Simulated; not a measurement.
**Relaxed lattice of Mo2N against the dispersion correction**

Method: plane-wave DFT with PAW (420 eV, 500 eV for r²SCAN). Each run relaxes cell and atoms to zero pressure from this start:

```
CELL_PARAMETERS angstrom
1.44078 0.83184 5.00210
-1.44078 0.83184 5.00210
0.00000 -1.66367 5.00210
ATOMIC_POSITIONS crystal
Mo 0.24289 0.24289 0.24289
Mo 0.75711 0.75711 0.75711
N 0.00000 0.00000 0.00000
```

```
Γ-centred k-mesh : 18×18×18
occupation rule  : Gaussian smearing, 0.1 eV
spin treatment   : unpolarised
```

Lengths are those of the conventional cell, space group R-3m.

```
dispersion correction a (Å) c (Å) volume (Å³/atom) gap on mesh (eV)
         PBEsol, none  2.874  14.775             11.74             metal
       PBEsol, D3(BJ)  2.852  14.676             11.49             metal
   PBEsol, D3(BJ)+ATM  2.857  14.699             11.55             metal
           PBEsol, D4  2.864  14.706             11.61             metal
        r2SCAN, rVV10  2.875  14.945             11.88             metal
```

**Question.** What does r2SCAN, none give?

**Answer.** It gives:

```tsv
dispersion correction	a (Å)	c (Å)	volume (Å³/atom)	gap on mesh (eV)
r2SCAN, none	2.881	14.973	11.95	metal
```

Cost: 6 runs of about 23 core-minutes in all, on Arm Neoverse V1 (shared hosts).